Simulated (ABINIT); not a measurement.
Write the native input for ABINIT 10.8.3 (patched build) that does the following.

| Item | Value |
| --- | --- |
| Task | band structure |
| Functional | PW91 |
| Potentials or basis | JTH PAW PBE v2.0 |
| Cutoff | 599 eV |
| k mesh | 8 × 8 × 5 |
| Occupations | fermi-dirac, width 0.05 eV |
| Spin | spin-orbit coupling, no magnetisation |
| Fine-grid cutoff | 1197.3 eV |

SnS2 (Berndtite-2T):

```
Sn S
1.0
     3.63900    0.00000    0.00000
    -1.81950    3.15147    0.00000
     0.00000    0.00000    5.86800
Sn S
1 2
Cartesian
  0.0000 0.0000 0.0000
  1.8195 1.0505 4.4010
  0.0000 2.1010 1.4670
```

One way to write it, as run:

run.abi

```
# Datasets: ground state, then fixed potential
ndtset 2

# Pseudopotentials
pp_dirpath "./"
pseudos "Sn.GGA_PBE-JTH.xml, S.GGA_PBE-JTH.xml"

# Structure
acell 3.639 3.639 5.868 Angstrom
rprim
     1.0000000000     0.0000000000     0.0000000000
    -0.5000000000     0.8660254038     0.0000000000
     0.0000000000     0.0000000000     1.0000000000
ntypat 2
znucl 50 16
natom 3
typat 1 2 2
xred
     0.0000000000     0.0000000000     0.0000000000
     0.6666666667     0.3333333333     0.7500000000
     0.3333333333     0.6666666667     0.2500000000

# Plane-wave basis
ecut 22.0
pawecutdg 44.0
pawxcdev 0

# Exchange and correlation
ixc -109134

# Bands and occupations
occopt 3
tsmear 0.00183747

# Spin
nspinor 2
nspden 1
pawspnorb 1

# SCF cycle
nstep 100

# Output
iomode 3
prtwf 0
prteig 0
prtebands 0
enunit 1
prtden1 1
prtvha1 1
prtvclmb1 1
prtpot1 1

# Dataset 1
kptopt1 4
ngkpt1 8 8 5
nshiftk1 1
shiftk1 0.0 0.0 0.0
nband1 34
tolvrs1 1.0e-9

# Dataset 2: bands along G-M-K-G-A-L-H-A
iscf2 -2
getden2 1
nband2 46
nbdbuf2 8
tolwfr2 1.0e-11
kptopt2 -7
ndivsm2 6
prteig2 1
kptbounds2
     0.0000000000     0.0000000000     0.0000000000
     0.5000000000     0.0000000000     0.0000000000
     0.3333333333     0.3333333333     0.0000000000
     0.0000000000     0.0000000000     0.0000000000
     0.0000000000     0.0000000000     0.5000000000
     0.5000000000     0.0000000000     0.5000000000
     0.3333333333     0.3333333333     0.5000000000
     0.0000000000     0.0000000000     0.5000000000
```

Potentials or basis: JTH PAW PBE v2.0.

Run with:

```console
$ abinit run.abi > log 2>&1
```

It gave:

The pressure is 4.2 GPa. The largest force is 0.250 eV/Å. The band gap on the k mesh is 1.44 eV, indirect (least direct gap 1.92 eV). The band gap along the path is 1.47 eV, indirect (least direct gap 1.93 eV). The valence electrons inside the program's atomic spheres are Sn 11.92; S 3.56.

Caveat: the PAW data sets were made with another functional, which shifts forces and pressure a little; this functional lacks dispersion, which binds the layers, so the pressure and a relaxed spacing across them are unreliable.

It took 7.1 min on 1 thread of Intel(R) Xeon(R) 6975P-C (Granite Rapids), on a shared host, peak memory 0.32 GiB.
